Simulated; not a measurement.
## How the vibrations of GaNi change with volume

All numbers below come from an electronic-structure code, DFT LDA, scalar-relativistic, plane waves, PAW. Plane waves to 420 eV; Γ-centred k mesh 14×14×14; Fermi-Dirac smearing of 0.15 eV. No spin polarisation. Phonons by linear response, acoustic sum rule imposed.

Equilibrium structure at this level:
```
Ga Ni
1.0
     2.84230    0.00000    0.00000
     0.00000    2.84230    0.00000
     0.00000    0.00000    2.84230
Ga Ni
1 1
Cartesian
  0.0000 0.0000 0.0000
  1.4211 1.4211 1.4211
```

In a metal, frequencies depend on the k mesh and the smearing, soft modes most. Spin polarisation was left out, and a magnetic state may lie lower.

Cells at 0.98 and 1.02 times the equilibrium volume were relaxed in shape and atoms as far as symmetry leaves them free; γ = −d ln ν / d ln V, modes matched by rank.

(1) Give the optical frequencies at Γ (cm⁻¹) at the three volumes and the mode Grüneisen parameters.

(2) What pressures hold the two strained cells, and what bulk modulus follows?

Results:

(1)
| 0.98 V | V | 1.02 V | γ | degeneracy |
| --- | --- | --- | --- | --- |
| 229 | 218 | 207 | 2.55 | 3 |

(2) 4.06 GPa at 0.98 V and -3.61 GPa at 1.02 V, so B = −dP/d ln V ≈ 192 GPa.

Wall times, where recorded: LDA single point (2 runs, 2 atoms), 2.4 s each; LDA cell relaxation (2 atoms), 14 s; LDA phonon run (3 runs), 28 to 36 s each. They ran on one thread of Arm Neoverse V1 or Arm Neoverse V2. Each time covers all that its run computed. The hosts were shared with other jobs. The program was a development build.
